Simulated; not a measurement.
# SiO2: scans of the energy surface

Aim: for SiO2, break the symmetry and see whether a relaxation comes back.

Program: an electronic-structure code. Level of theory: DFT PBE, scalar-relativistic, plane waves, PAW. These are calculated values, not measurements.

1 further run of the same task is left out (it didn't finish).

## (1) The starting structure

It takes space group I4/mmm (No. 139, tetragonal). Conventional cell: a = 9.011 Å, b = 9.011 Å, c = 5.273 Å, α = 90.00°, β = 90.00°, γ = 90.00°. Around Si (site symmetry m2m) lie 4 O at 1.61 to 1.62 Å. O (site symmetry 2/m) has 2 Si at 1.61 Å in its first shell of neighbours. Around O (site symmetry m2m) lie 2 Si at 1.62 Å.

Coordinates:

```
CELL_PARAMETERS angstrom
-4.50526 4.50526 2.63651
4.50526 -4.50526 2.63651
4.50526 4.50526 -2.63651
ATOMIC_POSITIONS crystal
Si 0.17693 0.17693 0.35386
Si 0.82307 0.17693 0.00000
Si 0.17693 0.82307 0.00000
Si 0.82307 0.82307 0.64614
O 0.50000 0.50000 0.50000
O 0.00000 0.50000 0.00000
O 0.50000 0.00000 0.00000
O 0.00000 0.00000 0.50000
O 0.00000 0.20945 0.20945
O 0.79055 0.00000 0.79055
O 0.20945 0.00000 0.20945
O 0.00000 0.79055 0.79055
```

It goes back to an entry of the Materials Project, which need not be the stable form.

This cell was relaxed beforehand with the same method: volume 17.84 Å³/atom, gap on the mesh 5.36 eV.

## (2) The undisturbed cell

Input file input.yaml:

```yaml
crystal:
  lattice:
    - [-4.505255031, 4.505255031, 2.6365110839]
    - [4.505255031, -4.505255031, 2.6365110839]
    - [4.505255031, 4.505255031, -2.6365110839]
  atoms:
    - { symbol: Si, position: [0.1769304027, 0.1769304027, 0.3538608054] }
    - { symbol: Si, position: [0.8230695973, 0.1769304027, 0.0] }
    - { symbol: Si, position: [0.1769304027, 0.8230695973, 0.0] }
    - { symbol: Si, position: [0.8230695973, 0.8230695973, 0.6461391946] }
    - { symbol: O, position: [0.5, 0.5, 0.5] }
    - { symbol: O, position: [0.0, 0.5, 0.0] }
    - { symbol: O, position: [0.5, 0.0, 0.0] }
    - { symbol: O, position: [0.0, 0.0, 0.5] }
    - { symbol: O, position: [0.0, 0.2094528988, 0.2094528988] }
    - { symbol: O, position: [0.7905471012, 0.0, 0.7905471012] }
    - { symbol: O, position: [0.2094528988, 0.0, 0.2094528988] }
    - { symbol: O, position: [0.0, 0.7905471012, 0.7905471012] }
basis:
  ecutwfc: 420
kpoints:
  mp_grid: { grid: [6, 6, 6] }
hamiltonian:
  xc: pbe
scf:
  occupations: { method: gaussian, width: 0.05 }
output:
  forces: true
  stress: true
  eigenvalues: true
```

The run is started by

```sh
> dft run input.yaml --threads 2 --pin off --max-ram 5120MiB --backend cpu --events-out ev --progress --plain --runs-dir out
```

What it wrote (excerpt; [...] marks lines left out):

```text
Warning: RAYON_NUM_THREADS=2 ignored (pool sized by the plan → 2); use --threads N
[...]
Pseudopotentials: kind: paw
Pseudopotential: Si, paw, valence charge 4, recommended cutoff 420 eV (normal), Si.paw
Pseudopotential: O, paw, valence charge 6, recommended cutoff 420 eV (normal), O.paw
Functional definition: PBE
[...]
Crystal: 12 atoms, lattice volume = 214.056 Å³
Basis set: ecut = 420 eV, 4173 PW (Γ), exchange–correlation on 96×96×96 points (8 copies of the dense FFT grid, shifted against one another)
Bands: 44, of which v1, the nominal top of the filled ones, is band 32 counted from 1 (31 counted from 0)
Symmetry: 16 space group operations
Space group: I4/mmm (ITA 139), of the structure as read, at distance tolerance 6.0e-5 Å
k-points: 30 of 216
[...]
SCF iter   1: F=—  HF=-7096.259225 eV  |F-HF|=—  |Δ(HF+E_count)|=         —  Δρ=1.64e-3  dr2=4.24e-3  ethr=1.77e-3  ⟨swp⟩=7.0  Hψ=7055  notcnv=0  defer=24
[...]
SCF iter   7: F=-7096.261338 eV  HF=-7096.261338 eV  |F-HF|=2.72e-9  |Δ(HF+E_count)|=   5.98e-8  Δρ=1.92e-6  dr2=7.37e-9  ethr=1.56e-10  ⟨swp⟩=10.3  Hψ=5701  notcnv=0
[...]
SCF converged after 7 iterations
Free energy (F): -7096.261338 eV
[...]
E sigma→0 (E₀):  -7096.261338 eV
Fermi energy:    2.489555 eV
[...]
--- Forces (eV/Å), atoms counted from 1 ---
  atom   1  Si    -0.00357992    -0.00357992     0.00000000
  atom   2  Si    -0.00357992     0.00357992    -0.00000000
  atom   3  Si     0.00357992    -0.00357992     0.00000000
  atom   4  Si     0.00357992     0.00357992     0.00000000
  atom   5  O      0.00000000     0.00000000    -0.00000000
  atom   6  O      0.00000000    -0.00000000    -0.00000000
  atom   7  O      0.00000000    -0.00000000     0.00000000
  atom   8  O      0.00000000     0.00000000    -0.00000000
[...]
--- Stress (GPa, compression-positive) ---
       -0.035298       0.000000       0.000000
        0.000000      -0.035298       0.000000
        0.000000       0.000000      -0.031415
  P = ⅓ Tr σ = -0.0340 GPa (-0.340 kbar)
--- Band table (eV; the first three rows and the last of 30) ---
[...]
```

Wall time 7.8 s (2 threads of Arm Neoverse V1, shared host); peak memory 0.57 GiB.

The reference gives a free energy of -7096.2613 eV, pressure -0.03 GPa, largest force 0.005 eV/Å and gap on the mesh 5.36 eV.

## (3) A run with other settings

Changes to input.yaml since step 2:

```diff
@@ -24,7 +24,12 @@
   xc: pbe
+  pseudopotentials: { kind: nc }
 scf:
   occupations: { method: gaussian, width: 0.05 }
+  max_iter: 50
 output:
   forces: true
+  eigenvalues: true
   stress: true
-  eigenvalues: true
+magnetization:
+  spin_polarized: true
+  spin_orbit: true
```

The run is started by

```sh
> dft run input.yaml --threads 2 --pin off --max-ram 5120MiB --backend cpu --events-out ev --progress --plain --runs-dir out
```

What it wrote:

```text
Error: 2 input errors — fix all and re-run
  1. inconsistent input (magnetization.spin_orbit, magnetization.noncollinear): true requires noncollinear: true — spin–orbit coupling acts on 2-spinor wavefunctions; set both flags
  2. inconsistent input (magnetization.spin_orbit, hamiltonian.pseudopotentials.kind): true requires a fully-relativistic hamiltonian.pseudopotentials.kind (nc_fr or paw_fr), or kind: all_electron without datasets and paw, which then solves Dirac's equation on LAPW. paw_fr resolves this project's PAW files (source: dft) by j as it reads them
```

Run time: 0.03 s. Hardware: 2 threads of Arm Neoverse V1, shared host; peak memory 0.03 GiB.

## (4) What went wrong

The program refused the input before any cycle. Its message: «2 input errors — fix all and re-run 1. inconsistent input (magnetization.spin_orbit, magnetization.noncollinear): true requires noncollinear: true — spin–orbit coupling acts on 2-spinor wavefunctions; set both flags»

The suspect setting: magnetization.spin_orbit is true. The potentials chosen hold no spin-orbit term, or the run isn't non-collinear.

Fix: delete magnetization.spin_orbit (the default then holds).

## (5) Breaking the symmetry

All atoms moved at random, sigma 0.02 Å a component, cell strained at random, sigma 0.06. Displacements in the unstrained cell, with the mean shift removed:

| atom | ux (Å) | uy (Å) | uz (Å) |
| --- | --- | --- | --- |
| Si1 | 0.005 | 0.012 | -0.004 |
| Si2 | 0.032 | -0.005 | 0.020 |
| Si3 | -0.030 | -0.006 | 0.015 |
| Si4 | -0.036 | 0.008 | -0.015 |
| O5 | -0.036 | 0.016 | 0.004 |
| O6 | 0.012 | 0.003 | -0.012 |
| O7 | 0.002 | 0.012 | -0.003 |
| O8 | -0.014 | 0.015 | -0.049 |
| O9 | 0.025 | 0.004 | 0.003 |
| O10 | 0.029 | -0.010 | -0.024 |
| O11 | 0.022 | -0.019 | 0.022 |
| O12 | -0.010 | -0.029 | 0.043 |

Strain (xx, yy, zz, yz, xz, xy; engineering shear): (0.0445, 0.0534, 0.0722, 0.0997, -0.0180, -0.0504).

## (6) Single point of the disturbed structure

Input file input.yaml:

```yaml
crystal:
  lattice:
    - [-4.8426928941, 4.990534522, 3.0918941184]
    - [4.7953243478, -4.7277617031, 2.5619263307]
    - [4.6157788952, 4.5008477041, -2.6428694312]
  atoms:
    - { symbol: Si, position: [0.1774501982, 0.176675303, 0.3556677396] }
    - { symbol: Si, position: [0.826208782, 0.1841777488, 0.0029662521] }
    - { symbol: Si, position: [0.1790724928, 0.822574515, -0.0039480052] }
    - { symbol: Si, position: [0.821202193, 0.8163387861, 0.6430761348] }
    - { symbol: O, position: [0.5025718199, 0.4967899303, 0.4977154316] }
    - { symbol: O, position: [-0.0020327301, 0.4989784923, 0.0016612564] }
    - { symbol: O, position: [0.5007204951, -0.0003363298, 0.0015590605] }
    - { symbol: O, position: [-0.0076500716, -0.0108702787, 0.5000461187] }
    - { symbol: O, position: [0.0010512434, 0.2127584915, 0.2126457415] }
    - { symbol: O, position: [0.7847903928, -0.0014646268, 0.7926156343] }
    - { symbol: O, position: [0.2116015311, 0.0066917246, 0.2097611996] }
    - { symbol: O, position: [0.0050136535, 0.7976862436, 0.7862334361] }
basis:
  ecutwfc: 420
kpoints:
  mp_grid: { grid: [6, 6, 6] }
hamiltonian:
  xc: pbe
scf:
  occupations: { method: gaussian, width: 0.05 }
output:
  forces: true
  stress: true
  eigenvalues: true
```

The run is started by

```sh
> dft run input.yaml --threads 2 --pin off --max-ram 5120MiB --backend cpu --events-out ev --progress --plain --runs-dir out
```

What it wrote (excerpt; [...] marks lines left out):

```text
Warning: RAYON_NUM_THREADS=2 ignored (pool sized by the plan → 2); use --threads N
[...]
Pseudopotentials: kind: paw
Pseudopotential: Si, paw, valence charge 4, recommended cutoff 420 eV (normal), Si.paw
Pseudopotential: O, paw, valence charge 6, recommended cutoff 420 eV (normal), O.paw
Functional definition: PBE
[...]
Crystal: 12 atoms, lattice volume = 251.798 Å³
Basis set: ecut = 420 eV, 4935 PW (Γ), exchange–correlation on 108×100×96 points (8 copies of the dense FFT grid, shifted against one another)
Bands: 44, of which v1, the nominal top of the filled ones, is band 32 counted from 1 (31 counted from 0)
Symmetry: 1 space group operations
Space group: P1 (ITA 1), of the structure as read, at distance tolerance 6.3e-5 Å
k-points: 112 of 216 (time reversal used)
[...]
SCF iter   7: F=-7093.333604 eV  HF=-7093.333604 eV  |F-HF|=1.21e-9  |Δ(HF+E_count)|=   6.86e-8  Δρ=2.52e-6  dr2=1.14e-8  ethr=1.56e-10  ⟨swp⟩=12.6  Hψ=22427  notcnv=0
[...]
SCF converged after 7 iterations
Free energy (F): -7093.333604 eV
[...]
E sigma→0 (E₀):  -7093.333604 eV
Fermi energy:    0.754086 eV
[...]
--- Forces (eV/Å), atoms counted from 1 ---
  atom   1  Si     0.08372596    -0.53388986     0.55358174
  atom   2  Si    -0.74234114     0.49299794    -1.97656615
  atom   3  Si     0.60885639     0.11087151     1.13830402
  atom   4  Si     1.54679526    -0.11072748    -1.36904865
  atom   5  O      0.19593208    -0.01137519    -0.29432984
  atom   6  O      0.50337696    -0.56831518     1.02466776
  atom   7  O      0.22119266    -0.25839754    -0.26530153
  atom   8  O     -0.57915442    -0.74185054     1.51795382
[...]
--- Stress (GPa, compression-positive) ---
      -15.283384       2.031604       1.135326
        2.031604     -15.485437      -5.991557
        1.135326      -5.991556     -17.188928
  P = ⅓ Tr σ = -15.9859 GPa (-159.859 kbar)
--- Band table (eV; the first three rows and the last of 112) ---
[...]
```

Run time: 51 s. Hardware: 2 threads of Arm Neoverse V1, shared host; peak memory 1.1 GiB.

## (7) Relaxation of the disturbed structure

Changes to input.yaml since step 6:

```diff
@@ -30 +30,5 @@
   eigenvalues: true
+relax:
+  adjacent_minimum: "off"
+  f_tol: 0.01
+  max_steps: 80
```

The run is started by

```sh
> dft run input.yaml --threads 2 --pin off --max-ram 5120MiB --backend cpu --events-out ev --progress --plain --runs-dir out
```

What it wrote (excerpt; [...] marks lines left out):

```text
Warning: output.stress: scf.convergence.dr2_threshold = 1e-7 eV (the SCF's general default) is looser than the 1.2e-9 eV advised for a printed stress (1e-10 eV for each atom of the cell: 12). What an SCF threshold leaves in a stress goes as its square root, and in the free energy as the [...]
Warning: RAYON_NUM_THREADS=2 ignored (pool sized by the plan → 2); use --threads N
[...]
Pseudopotentials: kind: paw
Pseudopotential: Si, paw, valence charge 4, recommended cutoff 420 eV (normal), Si.paw
Pseudopotential: O, paw, valence charge 6, recommended cutoff 420 eV (normal), O.paw
Functional definition: PBE
[...]
Crystal: 12 atoms, lattice volume = 251.798 Å³
Basis set: ecut = 420 eV, 4935 PW (Γ), exchange–correlation on 108×100×96 points (8 copies of the dense FFT grid, shifted against one another)
Bands: 44, of which v1, the nominal top of the filled ones, is band 32 counted from 1 (31 counted from 0)
Symmetry: 1 space group operations
Space group: P1 (ITA 1), of the structure as read, at distance tolerance 6.3e-5 Å
[...]
  F+E_penalty+E_count = -7093.65252090 eV   max|allowed force component| = 2.910e-3 eV/Å
  atoms:
    - { symbol: Si, position: [0.18156215706992263, 0.18271380771670742, 0.353132152965587] }
    - { symbol: Si, position: [0.8168838119042141, 0.1709182024901867, 0.001100250266042404] }
    - { symbol: Si, position: [0.18315596243629823, 0.8291180457629865, -0.0011125019951244847] }
    - { symbol: Si, position: [0.8184034417855796, 0.8172565697110192, 0.6468803807082131] }
    - { symbol: O, position: [0.49998886136084114, 0.5000064091828093, 0.5000006235374916] }
    - { symbol: O, position: [5.9256046385625094e-5, 0.500028382985763, 2.5073076075423327e-5] }
    - { symbol: O, position: [0.499991491241668, -1.1807530710949976e-5, -2.2736194905352038e-5] }
    - { symbol: O, position: [-5.184507521821535e-6, -1.514553307893629e-5, 0.5000081789820662] }
    - { symbol: O, position: [0.001744932560486899, 0.20384401912463748, 0.20402237930806727] }
    - { symbol: O, position: [0.7885601374264349, -0.010453273427260289, 0.7969374373152974] }
    - { symbol: O, position: [0.21145583843926363, 0.010492649939091358, 0.2030434081549189] }
    - { symbol: O, position: [-0.001800705663573661, 0.7961021394778489, 0.7959853538762701] }
```

Wall time 5 min (2 threads of Arm Neoverse V1, shared host); peak memory 1.1 GiB.

Relaxation path:

```csv
step,energy from step 1 (eV/cell),largest force component (eV/Å)
1,0.0000,1.9765
2,-0.1829,1.2106
3,-0.3188,0.0247
4,-0.3188,0.0246
5,-0.3189,0.0029
```

Step 1 is the start.

## (8) The disturbance

All atoms moved at random, sigma 0.05 Å a component. Displacements in the unstrained cell, with the mean shift removed:

| atom | ux (Å) | uy (Å) | uz (Å) |
| --- | --- | --- | --- |
| Si1 | -0.051 | -0.038 | 0.016 |
| Si2 | 0.037 | 0.018 | -0.010 |
| Si3 | 0.012 | 0.024 | 0.049 |
| Si4 | -0.038 | 0.059 | -0.027 |
| O5 | -0.016 | -0.084 | 0.074 |
| O6 | 0.003 | 0.020 | 0.013 |
| O7 | 0.021 | 0.028 | 0.003 |
| O8 | -0.022 | 0.072 | 0.089 |
| O9 | 0.052 | -0.084 | -0.059 |
| O10 | -0.077 | -0.046 | -0.057 |
| O11 | -0.001 | -0.006 | -0.087 |
| O12 | 0.080 | 0.036 | -0.002 |

## (9) The disturbed cell, one point

Input file input.yaml:

```yaml
crystal:
  lattice:
    - [-4.505255031, 4.505255031, 2.6365110839]
    - [4.505255031, -4.505255031, 2.6365110839]
    - [4.505255031, 4.505255031, -2.6365110839]
  atoms:
    - { symbol: Si, position: [0.175681463, 0.1741664619, 0.3439466691] }
    - { symbol: Si, position: [0.8231212411, 0.1791483155, 0.0060628247] }
    - { symbol: Si, position: [0.188996654, 0.8337229548, 0.0039931143] }
    - { symbol: Si, position: [0.8243970443, 0.8136669181, 0.6484708746] }
    - { symbol: O, position: [0.5047188321, 0.5122013758, 0.4889362054] }
    - { symbol: O, position: [0.0047304294, 0.5028117525, 0.002546506] }
    - { symbol: O, position: [0.5037231864, 0.0029236614, 0.0055246191] }
    - { symbol: O, position: [0.0247874704, 0.0144281147, 0.5055533931] }
    - { symbol: O, position: [-0.0205472025, 0.2039731541, 0.205938165] }
    - { symbol: O, position: [0.7746076093, -0.0194172123, 0.7768948532] }
    - { symbol: O, position: [0.1922740326, -0.016620836, 0.2087042913] }
    - { symbol: O, position: [0.0035092399, 0.7989953394, 0.8034284842] }
basis:
  ecutwfc: 420
kpoints:
  mp_grid: { grid: [6, 6, 6] }
hamiltonian:
  xc: pbe
scf:
  occupations: { method: gaussian, width: 0.05 }
output:
  forces: true
  stress: true
  eigenvalues: true
```

The run is started by

```sh
> dft run input.yaml --threads 2 --pin off --max-ram 5120MiB --backend cpu --events-out ev --progress --plain --runs-dir out
```

What it wrote (excerpt; [...] marks lines left out):

```text
Warning: RAYON_NUM_THREADS=2 ignored (pool sized by the plan → 2); use --threads N
[...]
Pseudopotentials: kind: paw
Pseudopotential: Si, paw, valence charge 4, recommended cutoff 420 eV (normal), Si.paw
Pseudopotential: O, paw, valence charge 6, recommended cutoff 420 eV (normal), O.paw
Functional definition: PBE
[...]
Crystal: 12 atoms, lattice volume = 214.056 Å³
Basis set: ecut = 420 eV, 4173 PW (Γ), exchange–correlation on 96×96×96 points (8 copies of the dense FFT grid, shifted against one another)
Bands: 44, of which v1, the nominal top of the filled ones, is band 32 counted from 1 (31 counted from 0)
Symmetry: 1 space group operations
Space group: P1 (ITA 1), of the structure as read, at distance tolerance 6.0e-5 Å
k-points: 112 of 216 (time reversal used)
[...]
SCF iter   7: F=-7095.437763 eV  HF=-7095.437763 eV  |F-HF|=4.59e-9  |Δ(HF+E_count)|=   7.67e-8  Δρ=2.10e-6  dr2=8.49e-9  ethr=1.56e-10  ⟨swp⟩=10.4  Hψ=21329  notcnv=0
[...]
SCF converged after 7 iterations
Free energy (F): -7095.437763 eV
[...]
E sigma→0 (E₀):  -7095.437763 eV
Fermi energy:    2.577701 eV
[...]
--- Forces (eV/Å), atoms counted from 1 ---
  atom   1  Si     2.72903880     0.00703597     0.02681097
  atom   2  Si    -3.34451047    -3.62210015     1.13099297
  atom   3  Si    -0.42765505     0.33638456    -2.18721373
  atom   4  Si     0.18160753    -2.25951751     2.30493096
  atom   5  O     -1.51061169    -0.67306563    -1.49055636
  atom   6  O      0.00899273    -0.28656963     0.39145877
  atom   7  O      0.11057160    -0.34347044     0.11827052
  atom   8  O      0.49404104     0.50771673    -1.22534287
[...]
--- Stress (GPa, compression-positive) ---
       -0.208733      -0.225501      -0.637372
       -0.225498       4.229505       1.737688
       -0.637371       1.737689      -1.320174
  P = ⅓ Tr σ = 0.9002 GPa (9.002 kbar)
--- Band table (eV; the first three rows and the last of 112) ---
[...]
```

Wall time 43 s (2 threads of Arm Neoverse V1, shared host); peak memory 0.94 GiB.

## (10) Changing settings: xc rpbe, occupations.method tetrahedron_uncorrected, preconditioner resta, ecutwfc left out, width left out

Changes to input.yaml since step 9:

```diff
@@ -18,4 +18,2 @@
     - { symbol: O, position: [0.0035092399, 0.7989953394, 0.8034284842] }
-basis:
-  ecutwfc: 420
 kpoints:
@@ -23,8 +21,9 @@
 hamiltonian:
-  xc: pbe
+  xc: rpbe
 scf:
-  occupations: { method: gaussian, width: 0.05 }
+  occupations: { method: tetrahedron_uncorrected }
+  mixing: { preconditioner: resta }
 output:
   forces: true
+  eigenvalues: true
   stress: true
-  eigenvalues: true
```

The run is started by

```sh
> dft run input.yaml --threads 2 --pin off --max-ram 5120MiB --backend cpu --events-out ev --progress --plain --runs-dir out
```

What it wrote (excerpt; [...] marks lines left out):

```text
Warning: RAYON_NUM_THREADS=2 ignored (pool sized by the plan → 2); use --threads N
[...]
Pseudopotentials: kind: paw
Pseudopotential: Si, paw, valence charge 4, recommended cutoff 420 eV (normal), Si.paw
Pseudopotential: O, paw, valence charge 6, recommended cutoff 420 eV (normal), O.paw
Functional definition: RPBE
[...]
Crystal: 12 atoms, lattice volume = 214.056 Å³
Basis set: ecut = 420 eV, 4173 PW (Γ), exchange–correlation on 96×96×96 points (8 copies of the dense FFT grid, shifted against one another)
Bands: 44, of which v1, the nominal top of the filled ones, is band 32 counted from 1 (31 counted from 0)
Symmetry: 1 space group operations
Space group: P1 (ITA 1), of the structure as read, at distance tolerance 6.0e-5 Å
k-points: 112 of 216 (time reversal used)
[...]
SCF iter   7: F=-7122.003042 eV  HF=-7122.003042 eV  |F-HF|=1.29e-7  |Δ(HF+E_count)|=   5.48e-7  Δρ=3.11e-6  dr2=1.83e-8  ethr=1.56e-10  ⟨swp⟩=10.0  Hψ=22909  notcnv=0
[...]
SCF converged after 7 iterations
Free energy (F): -7122.003042 eV
[...]
E sigma→0 (E₀):  -7122.003042 eV
Fermi energy:    0.206539 eV
[...]
--- Forces (eV/Å), atoms counted from 1 ---
  atom   1  Si     2.75765918    -0.01353863     0.04631714
  atom   2  Si    -3.40063385    -3.68166654     1.15160342
  atom   3  Si    -0.44070906     0.35029740    -2.19523208
  atom   4  Si     0.14929966    -2.27186954     2.33267067
  atom   5  O     -1.53837127    -0.71658239    -1.49956256
  atom   6  O     -0.00063743    -0.29229315     0.40103084
  atom   7  O      0.11019532    -0.34634727     0.12200739
  atom   8  O      0.52111046     0.54792881    -1.23735793
[...]
--- Stress (GPa, compression-positive) ---
        1.859854      -0.235574      -0.652040
       -0.235570       6.394593       1.770775
       -0.652039       1.770776       0.758483
  P = ⅓ Tr σ = 3.0043 GPa (30.043 kbar)
--- Band table (eV; the first three rows and the last of 112) ---
[...]
```

It took 47 s on 2 threads of Arm Neoverse V1, shared host; peak memory 0.94 GiB.

| run | ending | energy change | pressure (GPa) | gap (eV) | force (eV/Å) | cycles | time |
| --- | --- | --- | --- | --- | --- | --- | --- |
| step 9 | converged | - | 0.9 | 5.01 | 5.35 | 7 | 43 s |
| variant | converged | not comparable | 3.0 | 5.04 | 5.45 | 7 | 47 s |

Total energies don't compare across a change of functional; the pressure goes from 0.9 to 3.0 GPa, the gap on the mesh goes from 5.01 to 5.04 eV and the largest force goes from 5.35 to 5.45 eV/Å. The smearing changed too.

[end of part 1 of 2]
